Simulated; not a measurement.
# How ZrAu2 stores the work of compression

All numbers below come from an electronic-structure code, DFT PBEsol, scalar-relativistic, plane waves, PAW. Settings: 420 eV cutoff, 16×16×16 k-mesh, Gaussian smearing of 0.10 eV, no spin polarisation.

Reference structure (relaxed):

```
Zr Au
1.0
    -1.77089    1.77089    4.36643
     1.77089   -1.77089    4.36643
     1.77089    1.77089   -4.36643
Zr Au
1 2
Direct
  0.00000 0.00000 0.00000
  0.66869 0.66869 0.00000
  0.33131 0.33131 0.00000
```

Cell and atoms were relaxed at each target pressure within the start's symmetry (I4/mmm), at zero temperature; other phases can be more stable under pressure. H = E + PV with P the target; E is the free energy at the smearing used, whose derivative the pressure is, per atom and counted from zero pressure. The mesh named is that at zero pressure; some other pressures ran on another.

Spin–orbit coupling is left out, which can shift energies with elements as heavy as these.

```tsv
P (GPa)	V (Å³/atom)	E − E0 (meV)	H − H0 (meV)
0	18.258	0.0	0.0
1	18.153	0.3	113.6
4	17.844	5.1	450.6
12	17.165	38.5	1324.1
25	16.304	136.2	2680.2
50	15.121	406.9	5125.9
90	13.862	945.9	8732.8
```

Question: Thermodynamics gives dH/dP = V along a relaxed path. Integrate V over P by the trapezoid rule and compare with the computed enthalpies.

Answer: With 1 eV/Å³ = 160.22 GPa, each step adds the mean volume times ΔP / 160.22:
```csv
P (GPa),∫V dP (meV),H − H0 (meV),difference (meV)
1,113.6,113.6,0.0
4,450.6,450.6,0.0
12,1324.7,1324.1,0.6
25,2682.5,2680.2,2.3
50,5134.3,5125.9,8.4
90,8752.3,8732.8,19.5
```

V(P) curves upward, so the trapezoid rule runs high; integrating a smooth curve through the same points puts that excess at about 19.5 meV at 90 GPa, against the 19.5 meV found.

Question: At 90 GPa, how much of the enthalpy change is stored energy and how much is the PV term?

Answer: E rises by 946 meV/atom and PV is 90 × 13.862 / 160.22 = 7787 meV/atom, so PV makes 89 % of ΔH. So between rival structures at high pressure a small difference in volume can outweigh the difference in energy: 1 % of this volume is worth 77.9 meV/atom at this pressure.

Question: What bulk modulus do the lowest pressures give?

Answer: From the pressures that the runs reached, -1.01 GPa (18.372 Å³) and 0.98 GPa (18.153 Å³), B = −ΔP/Δln V = 1.99 / 0.0120 = 167 GPa, a mean over that range.

Cost: 8 of the runs behind this (inputs of 3 atoms) took 39 to 73 s of wall time each (median 49 s), on one thread (processor not recorded). Of these: PBEsol cell relaxation, 65 s. Launch command: `dft run input.yaml --threads 1 --pin off --max-ram 1331MiB --backend cpu --events-out ev --progress --plain --runs-dir out`. The program was a development build.
